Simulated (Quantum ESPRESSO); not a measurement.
**MoSe2 under changes of volume**

One of the cells (21.829 Å³/atom); the others are scaled copies at fixed shape and fractional positions:

```
Mo Se
1.0
     1.66007    0.95844    6.85979
    -1.66007    0.95844    6.85979
     0.00000   -1.91688    6.85979
Mo Se
1 2
Direct
  0.66676 0.66676 0.66676
  0.25306 0.25306 0.25306
  0.41384 0.41384 0.41384
```

Measurements of this composition are mostly on another form, of space group No. 194.

* Program: Quantum ESPRESSO 7.5
* Functional: LDA
* Potentials or basis: GBRV 1.5 LDA
* Cutoff: 612 eV
* Density cutoff: 4898 eV
* k mesh: 9 × 9 × 9
* Occupations: fermi-dirac, width 0.05 eV
* Spin: no spin polarisation

| volume (Å³/atom) | energy over the lowest point (meV/atom) | pressure (GPa) | gap on the mesh (eV) |
| --- | --- | --- | --- |
| 20.519 | 2.92 | 2.4 | 1.16 |
| 20.956 | 0.00 | -0.5 | 1.16 |
| 21.392 | ? | ? | ? |
| 21.829 | 15.46 | -5.3 | 1.15 |
| 22.265 | 32.32 | -7.3 | 1.13 |
| 22.702 | 54.40 | -9.1 | 1.12 |
| 23.139 | 81.12 | -10.7 | 1.10 |

Question: What does the run at 21.392 Å³/atom give?

Answer: Energy over the lowest point 4.45 meV/atom; pressure -3.0 GPa; gap on the mesh 1.15 eV.

Worked out: A Birch-Murnaghan fit of order 3 (a polynomial in V^(-2/3)) to the other rows has its minimum at 20.90 Å³/atom with B0 = V·E''(V) = 131 GPa and B' = 4.6 at fixed shape and positions, which overstates the stiffness. It gives 4.44 meV/atom at 21.392 Å³/atom, against the run's 4.45, and -dE/dV = -2.9 GPa, against -3.0. A parabola through the other rows of the gap, of slope -0.325 eV per unit of ln V there, gives 1.16 eV, against the run's 1.15.

Energies are extrapolated to zero smearing.

Caveats: an odd mesh through Γ misses points on the zone boundary, where band edges often lie. Spin-orbit coupling on Mo, Se is left out.

Run times: 7 timed runs behind this (LDA single point; inputs of 3 atoms) took 62 to 81 s of wall time each (median 76 s), on 2 MPI ranks of Intel Xeon 6975P-C (Granite Rapids). Launch command: `OMP_NUM_THREADS=1 mpirun -n 2 pw.x -nk 2 -in pw.in > pw.out`. The hosts were shared with other jobs, which can slow a run.
